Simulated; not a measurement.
Predict the output of the script below (the Python package of the program (0.2.0)).

`scpt3.py`:
```python
import logging
import sys
import warnings

import dft as az

logging.basicConfig(stream=sys.stdout, format="%(name)s: %(message)s")
logger = logging.getLogger("run")
logger.setLevel(logging.INFO)

XC = "pbesol"
VDW = "d3bjatm"
ECUT = 510
SMEARING = "cold"
SIGMA = 0.15
SCF_TOL = 1e-08


def main() -> None:
    warnings.simplefilter("ignore", az.DeckWarning)

    lattice = az.Lattice.of(
        (3.958, 0.0, 0.0),
        (0.0, 3.958, 0.0),
        (0.0, 0.0, 3.958),
    )
    sites = [
        ("Sc", (0.0, 0.0, 0.0)),
        ("Pt", (0.0, 0.5, 0.5)),
        ("Pt", (0.5, 0.0, 0.5)),
        ("Pt", (0.5, 0.5, 0.0)),
    ]
    crystal = az.Crystal(lattice=lattice)
    for symbol, position in sites:
        crystal = crystal.atom(symbol, position)

    setup = (
        crystal.calculation()
        .functional(XC, dispersion=VDW)
        .pseudopotentials("paw")
        .basis(ECUT)
        .kpoints(6)
        .occupations(SMEARING, width=SIGMA)
        .scf(tolerance=SCF_TOL)
    )
    session = setup.session()
    print("features:", ", ".join(session.active_features))
    print("SCF threshold (eV):", session.dr2_threshold)
    planned = session.plan(dry_run=True)
    told = planned.describe()
    for name in ("ecut_ev", "ecutrho_ev", "n_bands", "nominal_top_band", "n_pw_range", "fft_dense", "fft_smooth", "n_sym_ops", "cell_volume_ang3"):
        logger.info(f"{name:18s} {told[name]}")
    for notice in planned.prep()["deck_notices"]:
        print("resolved:", notice["kind"])


if __name__ == "__main__":
    main()
```

`python scpt3.py` gives:
```text
features: AnyPaw, Paw, PbeFamilyXc, PairwiseDispersion, FractionalOccupations, ColdSmearing
SCF threshold (eV): 1e-08
run: ecut_ev            510.0
run: ecutrho_ev         2040.0
run: n_bands            39
run: nominal_top_band   33
run: n_pw_range         [1612, 1647]
run: fft_dense          [30, 30, 30]
run: fft_smooth         [30, 30, 30]
run: n_sym_ops          48
run: cell_volume_ang3   62.00509391200001
resolved: cutoff_auto_derived
resolved: n_bands_auto_derived
resolved: mixing_algorithm_auto_resolved
resolved: check_enabled
```

Run time: the run behind this (4 atoms in its input) needed 0.8 s of wall time on one thread of Arm Neoverse V1. The host was shared, so the time is rough. The program was a development build.
